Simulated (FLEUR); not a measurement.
# NbRh (P4/mmm) in FLEUR: further runs

One crystal, NbRh, is run at these levels: SCAN; tasks: band structure, equation of state.

All numbers are computed with FLEUR MaX-R8.1 (later development tree); they aren't measurements. Logs are shortened: lines on timing, memory, paths and dates and some standing lists are left out, and cuts for length are marked.

## (1) The crystal as given

It takes space group P4/mmm (No. 123, tetragonal). The conventional cell has a = 2.842 Å, b = 2.842 Å, c = 3.809 Å, α = 90.00°, β = 90.00°, γ = 90.00°. Rh (site symmetry 4/mmm) has 8 Nb at 2.77 Å and 4 Rh at 2.84 Å as nearest neighbours. Around Nb (site symmetry 4/mmm) lie 8 Rh at 2.77 Å and 4 Nb at 2.84 Å.

## (2) Band structure, SCAN

Contents of inp.xml:

```xml
<?xml version="1.0" encoding="UTF-8" standalone="no"?>
<fleurInput fleurInputVersion="0.39">
   <comment>
      NbRh                                                                                                
   </comment>
   <calculationSetup>
      <cutoffs Kmax="4.1" Gmax="12.7" GmaxXC="12.7" numbands="0"/>
      <scfLoop itmax="80" minDistance="0.0001" maxIterBroyd="30" imix="Anderson" alpha="0.05" precondParam="0.0" spinf="2.0" sdNocoIR="T"/>
      <coreElectrons ctail="F" frcor="F" kcrel="0" coretail_lmax="0"/>
      <xcFunctional name="LibXC" relativisticCorrections="F">
         <LibXCName exchange="mgga_x_scan" correlation="mgga_c_scan"/>
         <AuxGGA exchange="117" correlation="130"/>
      </xcFunctional>
      <magnetism jspins="1"/>
      <soc l_soc="F" theta="0.0" phi="0.0" spav="F"/>
      <expertModes spex="0" secvar="F"/>
      <geometryOptimization l_f="F" forcealpha="1.0" forcemix="BFGS" epsdisp="0.00001" epsforce="0.00001"/>
      <ldaU l_linMix="F" mixParam="0.05" spinf="1.0"/>
   </calculationSetup>
   <cell>
      <bzIntegration valenceElectrons="30.0" mode="hist" fermiSmearingEnergy="0.00183747">
         <kPointListSelection listName="default-1"/>
         <!-- k-points included here -->
         <xi:include xmlns:xi="http://www.w3.org/2001/XInclude" href="kpts.xml"> </xi:include>
      </bzIntegration>
      <!-- symmetry operations included here -->
[... 36 lines left out ...]
         </electronConfig>
         <energyParameters s="5" p="5" d="4" f="4"/>
         <lo type="SCLO" l="0" n="4" eDeriv="0"/>
         <lo type="SCLO" l="1" n="4" eDeriv="0"/>
         <lo type="SCLO" l="1" n="4" eDeriv="1"/>
         <lo type="SCLO" l="2" n="4" eDeriv="2"/>
         <lo type="SCLO" l="3" n="4" eDeriv="2"/>
      </species>
   </atomSpecies>
   <atomGroups>
      <atomGroup species="Rhodium (Rh)">
         <relPos label="                   1">1.000/2.000 1.000/2.000 1.000/2.000</relPos>
         <force calculate="T" relaxXYZ="TTT"/>
      </atomGroup>
      <atomGroup species="Niobium (Nb)">
         <relPos label="                   2">.0000000000 .0000000000 .0000000000</relPos>
         <force calculate="T" relaxXYZ="TTT"/>
      </atomGroup>
   </atomGroups>
   <output dos="F" band="F" slice="F">
      <checks vchk="F" cdinf="F"/>
      <bandDOS minEnergy="-.5*Htr" maxEnergy="0.5*Htr" sigma="0.015" storeEVData="T"/>
      <vacuumDOS vacdos="F" integ="F" star="F" nstars="0" locx1="0.0" locy1="0.0" locx2="0.0" locy2="0.0" nstm="0" tworkf="0.0"/>
      <unfoldingBand unfoldBand="F" supercellX="1" supercellY="1" supercellZ="1"/>
      <plotting iplot="0" polar="F">
         <plot TwoD="T" vec1="  1.0  0.0  0.0" vec2="  0.0  1.0  0.0" vec3="  0.0  0.0  1.0" zero="  0.0  0.0  0.0" file="plot"/>
      </plotting>
      <chargeDensitySlicing numkpt="0" minEigenval="0.0" maxEigenval="0.0" nnne="0" pallst="F"/>
      <specialOutput eonly="F"/>
      <moessbauerParams electricFieldGradient="T" isomerShift="T" coreHyperfine="T" valenceHyperfine="T"/>
      <magneticCircularDichroism mcd="F" energyLo="-10.0" energyUp="0.0"/>
   </output>
  <!-- We include the file relax.xml here to enable relaxations (see documentation) -->
  <xi:include xmlns:xi="http://www.w3.org/2001/XInclude" href="relax.xml"> <xi:fallback/> </xi:include>
</fleurInput>
```

Contents of crystal.txt:

```
NbRh
&input cartesian=F /
2.8420000000  0.0000000000  0.0000000000
0.0000000000  2.8420000000  0.0000000000
0.0000000000  0.0000000000  3.8090000000
1.8897261246
1.0 1.0 1.0

2
45 0.5000000000  0.5000000000  0.5000000000
41 0.0000000000  0.0000000000  0.0000000000

&kpt div1=9 div2=9 div3=7 gamma=T /
```

Contents of inp.xml (bands):

```
<?xml version="1.0" encoding="UTF-8" standalone="no"?>
<fleurInput fleurInputVersion="0.39">
   <comment>
      NbRh                                                                                                
   </comment>
   <calculationSetup>
      <cutoffs Kmax="4.1" Gmax="12.7" GmaxXC="12.7" numbands="0"/>
      <scfLoop itmax="80" minDistance="0.0001" maxIterBroyd="30" imix="Anderson" alpha="0.05" precondParam="0.0" spinf="2.0" sdNocoIR="T"/>
      <coreElectrons ctail="F" frcor="F" kcrel="0" coretail_lmax="0"/>
      <xcFunctional name="LibXC" relativisticCorrections="F">
         <LibXCName exchange="mgga_x_scan" correlation="mgga_c_scan"/>
         <AuxGGA exchange="117" correlation="130"/>
      </xcFunctional>
      <magnetism jspins="1"/>
      <soc l_soc="F" theta="0.0" phi="0.0" spav="F"/>
      <expertModes spex="0" secvar="F"/>
      <geometryOptimization l_f="F" forcealpha="1.0" forcemix="BFGS" epsdisp="0.00001" epsforce="0.00001"/>
      <ldaU l_linMix="F" mixParam="0.05" spinf="1.0"/>
   </calculationSetup>
   <cell>
      <bzIntegration valenceElectrons="30.0" mode="hist" fermiSmearingEnergy="0.00183747">
         <kPointListSelection listName="path-1"/>
         <!-- k-points included here -->
         <xi:include xmlns:xi="http://www.w3.org/2001/XInclude" href="kpts.xml"> </xi:include>
      </bzIntegration>
      <!-- symmetry operations included here -->
[... 37 lines left out ...]
         <energyParameters s="5" p="5" d="4" f="4"/>
         <lo type="SCLO" l="0" n="4" eDeriv="0"/>
         <lo type="SCLO" l="1" n="4" eDeriv="0"/>
         <lo type="SCLO" l="1" n="4" eDeriv="1"/>
         <lo type="SCLO" l="2" n="4" eDeriv="2"/>
         <lo type="SCLO" l="3" n="4" eDeriv="2"/>
      </species>
   </atomSpecies>
   <atomGroups>
      <atomGroup species="Rhodium (Rh)">
         <relPos label="                   1">1.000/2.000 1.000/2.000 1.000/2.000</relPos>
         <force calculate="T" relaxXYZ="TTT"/>
      </atomGroup>
      <atomGroup species="Niobium (Nb)">
         <relPos label="                   2">.0000000000 .0000000000 .0000000000</relPos>
         <force calculate="T" relaxXYZ="TTT"/>
      </atomGroup>
   </atomGroups>
   <output dos="F" band="T" slice="F">
      <checks vchk="F" cdinf="F"/>
      <bandDOS minEnergy="-.5*Htr" maxEnergy="0.5*Htr" sigma="0.015" storeEVData="T"/>
      <vacuumDOS vacdos="F" integ="F" star="F" nstars="0" locx1="0.0" locy1="0.0" locx2="0.0" locy2="0.0" nstm="0" tworkf="0.0"/>
      <unfoldingBand unfoldBand="F" supercellX="1" supercellY="1" supercellZ="1"/>
      <plotting iplot="0" polar="F">
         <plot TwoD="T" vec1="  1.0  0.0  0.0" vec2="  0.0  1.0  0.0" vec3="  0.0  0.0  1.0" zero="  0.0  0.0  0.0" file="plot"/>
      </plotting>
      <chargeDensitySlicing numkpt="0" minEigenval="0.0" maxEigenval="0.0" nnne="0" pallst="F"/>
      <specialOutput eonly="F"/>
      <moessbauerParams electricFieldGradient="T" isomerShift="T" coreHyperfine="T" valenceHyperfine="T"/>
      <magneticCircularDichroism mcd="F" energyLo="-10.0" energyUp="0.0"/>
   </output>
  <!-- We include the file relax.xml here to enable relaxations (see documentation) -->
  <xi:include xmlns:xi="http://www.w3.org/2001/XInclude" href="relax.xml"> <xi:fallback/> </xi:include>
</fleurInput>
```

Potentials or basis: all-electron, FLAPW.

The run is started by

```sh
> inpgen -f crystal.txt -profile fastHighL
> # inp.xml edited to the form shown
> fleur_MPI
> fleur_MPI   # second run, on inp.xml (bands)
```

Log:

```text
Welcome to FLEUR        (www.flapw.de)
      MaX-Release 8.1          (www.max-centre.eu)
 func_ids         267         263         267         263
 MetaGGA potential functional detected - V_tau will be computed
 Auxiliary Potential for radial basis: exchange=         117  correlation=         130
The functional 'SCAN exchange of Sun, Ruzsinszky, and Perdew' is an exchange functional, it belongs to the 'MGGA' family and is defined in the reference(s):
[1] J. Sun, A. Ruzsinszky, and J. P. Perdew.,  Phys. Rev. Lett. 115, 036402 (2015)
The functional 'SCAN correlation of Sun, Ruzsinszky, and Perdew' is a correlation functional, it belongs to the 'MGGA' family and is defined in the reference(s):
[1] J. Sun, A. Ruzsinszky, and J. P. Perdew.,  Phys. Rev. Lett. 115, 036402 (2015)
 Using same functional for VXC and EXC

 ========== k-point set info ==========
 Selected k-point list: default-1
 k-point list type: mesh
 9 x 9 x 7
 Number of k points: 60

 ------------Calculation Setup---------------------------
 Number of MPI-tasks      :            1
 Number of PE/node        :            1
 Number of OMP-threads    :            1
 Most efficient MPI parallelization for:
           1           2           3           4           5           6          10          12          15          20          30          60
 Additional eigenvalue parallelization possible
 Number of basis functions:          319
 Approximate size of matrices (H+S) per k-point:         0.002 GB
 --------------------------------------------------------
The functional 'Hammer, Hansen, and Norskov' is an exchange functional, it belongs to the 'GGA' family and is defined in the reference(s):
[... 6 lines left out ...]
 Reset of history
 Reset of history
 Iteration:     1   Distance:      33.49973982 me/bohr^3
The functional 'Hammer, Hansen, and Norskov' is an exchange functional, it belongs to the 'GGA' family and is defined in the reference(s):
[1] B. Hammer, L. B. Hansen, and J. K. Nørskov.,  Phys. Rev. B 59, 7413 (1999)
The functional 'Perdew, Burke & Ernzerhof' is a correlation functional, it belongs to the 'GGA' family and is defined in the reference(s):
[1] J. P. Perdew, K. Burke, and M. Ernzerhof.,  Phys. Rev. Lett. 77, 3865 (1996)
[2] J. P. Perdew, K. Burke, and M. Ernzerhof.,  Phys. Rev. Lett. 78, 1396 (1997)
 Using same functional for VXC and EXC
 Iteration:     2   Distance:      31.50033177 me/bohr^3
The functional 'Hammer, Hansen, and Norskov' is an exchange functional, it belongs to the 'GGA' family and is defined in the reference(s):
[1] B. Hammer, L. B. Hansen, and J. K. Nørskov.,  Phys. Rev. B 59, 7413 (1999)
The functional 'Perdew, Burke & Ernzerhof' is a correlation functional, it belongs to the 'GGA' family and is defined in the reference(s):
[1] J. P. Perdew, K. Burke, and M. Ernzerhof.,  Phys. Rev. Lett. 77, 3865 (1996)
[2] J. P. Perdew, K. Burke, and M. Ernzerhof.,  Phys. Rev. Lett. 78, 1396 (1997)
 Using same functional for VXC and EXC
 Iteration:     3   Distance:      29.83470585 me/bohr^3
The functional 'Hammer, Hansen, and Norskov' is an exchange functional, it belongs to the 'GGA' family and is defined in the reference(s):
[1] B. Hammer, L. B. Hansen, and J. K. Nørskov.,  Phys. Rev. B 59, 7413 (1999)
The functional 'Perdew, Burke & Ernzerhof' is a correlation functional, it belongs to the 'GGA' family and is defined in the reference(s):
[1] J. P. Perdew, K. Burke, and M. Ernzerhof.,  Phys. Rev. Lett. 77, 3865 (1996)
[2] J. P. Perdew, K. Burke, and M. Ernzerhof.,  Phys. Rev. Lett. 78, 1396 (1997)
 Using same functional for VXC and EXC
 Iteration:     4   Distance:      14.20436177 me/bohr^3
The functional 'Hammer, Hansen, and Norskov' is an exchange functional, it belongs to the 'GGA' family and is defined in the reference(s):
[1] B. Hammer, L. B. Hansen, and J. K. Nørskov.,  Phys. Rev. B 59, 7413 (1999)
The functional 'Perdew, Burke & Ernzerhof' is a correlation functional, it belongs to the 'GGA' family and is defined in the reference(s):
[1] J. P. Perdew, K. Burke, and M. Ernzerhof.,  Phys. Rev. Lett. 77, 3865 (1996)
[2] J. P. Perdew, K. Burke, and M. Ernzerhof.,  Phys. Rev. Lett. 78, 1396 (1997)
 Using same functional for VXC and EXC
 Iteration:     5   Distance:       7.63244099 me/bohr^3
The functional 'Hammer, Hansen, and Norskov' is an exchange functional, it belongs to the 'GGA' family and is defined in the reference(s):
[1] B. Hammer, L. B. Hansen, and J. K. Nørskov.,  Phys. Rev. B 59, 7413 (1999)
The functional 'Perdew, Burke & Ernzerhof' is a correlation functional, it belongs to the 'GGA' family and is defined in the reference(s):
[1] J. P. Perdew, K. Burke, and M. Ernzerhof.,  Phys. Rev. Lett. 77, 3865 (1996)
[2] J. P. Perdew, K. Burke, and M. Ernzerhof.,  Phys. Rev. Lett. 78, 1396 (1997)
 Using same functional for VXC and EXC
 Iteration:     6   Distance:       6.31897918 me/bohr^3
The functional 'Hammer, Hansen, and Norskov' is an exchange functional, it belongs to the 'GGA' family and is defined in the reference(s):
[1] B. Hammer, L. B. Hansen, and J. K. Nørskov.,  Phys. Rev. B 59, 7413 (1999)
The functional 'Perdew, Burke & Ernzerhof' is a correlation functional, it belongs to the 'GGA' family and is defined in the reference(s):
[1] J. P. Perdew, K. Burke, and M. Ernzerhof.,  Phys. Rev. Lett. 77, 3865 (1996)
[2] J. P. Perdew, K. Burke, and M. Ernzerhof.,  Phys. Rev. Lett. 78, 1396 (1997)
 Using same functional for VXC and EXC
[... 54 lines left out ...]
[2] J. P. Perdew, K. Burke, and M. Ernzerhof.,  Phys. Rev. Lett. 78, 1396 (1997)
 Using same functional for VXC and EXC
 Iteration:    15   Distance:       0.00242654 me/bohr^3
The functional 'Hammer, Hansen, and Norskov' is an exchange functional, it belongs to the 'GGA' family and is defined in the reference(s):
[1] B. Hammer, L. B. Hansen, and J. K. Nørskov.,  Phys. Rev. B 59, 7413 (1999)
The functional 'Perdew, Burke & Ernzerhof' is a correlation functional, it belongs to the 'GGA' family and is defined in the reference(s):
[1] J. P. Perdew, K. Burke, and M. Ernzerhof.,  Phys. Rev. Lett. 77, 3865 (1996)
[2] J. P. Perdew, K. Burke, and M. Ernzerhof.,  Phys. Rev. Lett. 78, 1396 (1997)
 Using same functional for VXC and EXC
 Iteration:    16   Distance:       0.00304829 me/bohr^3
The functional 'Hammer, Hansen, and Norskov' is an exchange functional, it belongs to the 'GGA' family and is defined in the reference(s):
[1] B. Hammer, L. B. Hansen, and J. K. Nørskov.,  Phys. Rev. B 59, 7413 (1999)
The functional 'Perdew, Burke & Ernzerhof' is a correlation functional, it belongs to the 'GGA' family and is defined in the reference(s):
[1] J. P. Perdew, K. Burke, and M. Ernzerhof.,  Phys. Rev. Lett. 77, 3865 (1996)
[2] J. P. Perdew, K. Burke, and M. Ernzerhof.,  Phys. Rev. Lett. 78, 1396 (1997)
 Using same functional for VXC and EXC
 Iteration:    17   Distance:       0.00025432 me/bohr^3
The functional 'Hammer, Hansen, and Norskov' is an exchange functional, it belongs to the 'GGA' family and is defined in the reference(s):
[1] B. Hammer, L. B. Hansen, and J. K. Nørskov.,  Phys. Rev. B 59, 7413 (1999)
The functional 'Perdew, Burke & Ernzerhof' is a correlation functional, it belongs to the 'GGA' family and is defined in the reference(s):
[1] J. P. Perdew, K. Burke, and M. Ernzerhof.,  Phys. Rev. Lett. 77, 3865 (1996)
[2] J. P. Perdew, K. Burke, and M. Ernzerhof.,  Phys. Rev. Lett. 78, 1396 (1997)
 Using same functional for VXC and EXC
 Iteration:    18   Distance:       0.00016360 me/bohr^3
The functional 'Hammer, Hansen, and Norskov' is an exchange functional, it belongs to the 'GGA' family and is defined in the reference(s):
[1] B. Hammer, L. B. Hansen, and J. K. Nørskov.,  Phys. Rev. B 59, 7413 (1999)
The functional 'Perdew, Burke & Ernzerhof' is a correlation functional, it belongs to the 'GGA' family and is defined in the reference(s):
[1] J. P. Perdew, K. Burke, and M. Ernzerhof.,  Phys. Rev. Lett. 77, 3865 (1996)
[2] J. P. Perdew, K. Burke, and M. Ernzerhof.,  Phys. Rev. Lett. 78, 1396 (1997)
 Using same functional for VXC and EXC
 Iteration:    19   Distance:       0.00006565 me/bohr^3

 ********************************************************************
 Run finished successfully
 Stop message:
   all done
 ********************************************************************
```

Wall time 60 s (1 thread of Arm Neoverse V2, shared host); peak memory 0.1 GiB.

What came out:

| Property | Result |
| --- | --- |
| Free energy | -234202.9464 eV |
| Band gap along the path | none (metal or under the smearing width) |
| Valence electrons inside the program's atomic spheres | Rh 15.72; Nb 10.73 (radii Rh 2.42, Nb 2.42 bohr) |

Levels at the corners of the path, in eV from the Fermi level:
```tsv
point	band 11	band 12	band 13	band 14	band 15	band 16	band 17	band 18	band 19	band 20
Γ	-5.28	-2.36	-2.36	-0.93	-0.77	1.44	4.45	4.46	4.46	4.81
X	-3.35	-3.20	-1.97	-1.67	-1.40	-1.39	1.53	2.75	3.09	7.54
M	-5.20	-5.20	0.74	1.64	3.27	3.27	3.95	3.95	4.18	6.28
Γ	-5.28	-2.36	-2.36	-0.93	-0.77	1.44	4.45	4.46	4.46	4.81
Z	-4.26	-2.62	-1.65	-1.63	-1.63	-0.61	1.60	2.14	2.14	4.45
R	-2.69	-2.48	-2.47	-0.31	0.89	1.22	1.42	3.54	4.43	4.61
A	-3.42	-3.42	-2.05	-2.05	-1.33	0.74	3.15	6.30	9.02	10.83
Z	-4.26	-2.62	-1.65	-1.63	-1.63	-0.61	1.60	2.14	2.14	4.45
X	-3.35	-3.20	-1.97	-1.67	-1.40	-1.39	1.53	2.75	3.09	7.54
R	-2.69	-2.48	-2.47	-0.31	0.89	1.22	1.42	3.54	4.43	4.61
M	-5.20	-5.20	0.74	1.64	3.27	3.27	3.95	3.95	4.18	6.28
A	-3.42	-3.42	-2.05	-2.05	-1.33	0.74	3.15	6.30	9.02	10.83
```

Core levels (eV from the Fermi level):
```tsv
atom	levels
1 Rh	1s1/2 -23023.9, 2s1/2 -3333.9, 2p1/2 -3085.9, 2p3/2 -2941.3, 3s1/2 -592.6, 3p1/2 -495.6, 3p3/2 -470.7, 3d3/2 -299.3, 3d5/2 -294.4
2 Nb	1s1/2 -18797.8, 2s1/2 -2626.1, 2p1/2 -2409.3, 2p3/2 -2313.5, 3s1/2 -435.5, 3p1/2 -353.9, 3p3/2 -338.4, 3d3/2 -194.5, 3d5/2 -191.7
```

Caveat: the meta-GGA is that of a development version, with a GGA for the radial functions and cores and without core tails.

(Continued in part 2 of 2.)
